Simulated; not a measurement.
**HfH2: a tetragonal deformation path**

One table from this session's results is given with a row withheld; the runs are named, their logs left out.

Computed with an electronic-structure code (DFT PBEsol, scalar-relativistic, plane waves, PAW, unless a step's input says otherwise).

### Starting point

It takes space group I4/mmm (No. 139, tetragonal). The conventional cell has a = 3.478 Å, b = 3.478 Å, c = 4.361 Å, α = 90.00°, β = 90.00°, γ = 90.00°. Hf (site symmetry 4/mmm) has 8 H at 2.05 Å in its first shell of neighbours. H (site symmetry -4m2) is surrounded by 4 Hf at 2.05 Å.

Structure file:

```
Hf H
1.0
    -1.73900    1.73900    2.18050
     1.73900   -1.73900    2.18050
     1.73900    1.73900   -2.18050
Hf H
1 2
Direct
  0.00000 0.00000 0.00000
  0.75000 0.25000 0.50000
  0.25000 0.75000 0.50000
```

The cell is taken as given, not relaxed at this level.

The first run:

input.yaml reads:

```yaml
crystal:
  lattice:
    - [-1.739, 1.739, 2.1805]
    - [1.739, -1.739, 2.1805]
    - [1.739, 1.739, -2.1805]
  atoms:
    - { symbol: Hf, position: [0.0, 0.0, 0.0] }
    - { symbol: H, position: [0.75, 0.25, 0.5] }
    - { symbol: H, position: [0.25, 0.75, 0.5] }
basis:
  ecutwfc: 420
kpoints:
  mp_grid: { grid: [22, 22, 22] }
hamiltonian:
  xc: pbesol
scf:
  occupations: { method: gaussian, width: 0.15 }
output:
  forces: true
  stress: true
  eigenvalues: true
  write_density: true
  write_potential: true
  elf: true
  volumetric_format: npy
```

On the command line:

```console
dft run input.yaml --threads 1 --pin off --max-ram 2560MiB --backend cpu --events-out ev --progress --plain --runs-dir out
```

Steps of the session up to this table: The reference: the undisturbed cell on the scan's mesh; At ρ = 0.850; Point ρ = 1.200; At ρ = 0.920; ρ = 1.100; Point ρ = 0.960; At ρ = 1.050; Point ρ = 0.800; Point ρ = 1.300.

One of the session's tables, all rows but one given; the rest of the session is left out.

The scan, with free energies counted from the undisturbed cell:

```
    ρ  ΔE (meV/atom)  pressure (GPa)
0.800           74.9            -7.9
0.850           34.7            -7.2
0.920            6.3            -6.1
0.960            0.5            -5.5
1.000            0.0            -5.1
1.050              ?               ?
1.100            8.9            -4.3
1.200            5.7            -4.5
1.300            3.1            -4.9
```

Estimate the missing values for ρ = 1.050.

Worked estimate for «ΔE (meV/atom)». A straight line through the neighbours (1.000, 0.0) and (1.100, 8.9) gives 0.0 + (8.9 − 0.0) × (1.050 − 1.000) / (1.100 − 1.000) = 4.5; a parabola fitted to 4 rows on both sides gives 5.8.

The run gave: ΔE (meV/atom): 4.1; pressure (GPa): -4.6. In «ΔE (meV/atom)» the line misses by +0.4 and the parabola by +1.7.

Cost: 9 of the runs behind this (PBEsol single point; inputs of 3 atoms) took 20 to 34 s of wall time each (median 24 s), on one thread of Arm Neoverse V1. The hosts were shared, and the program was a development build.
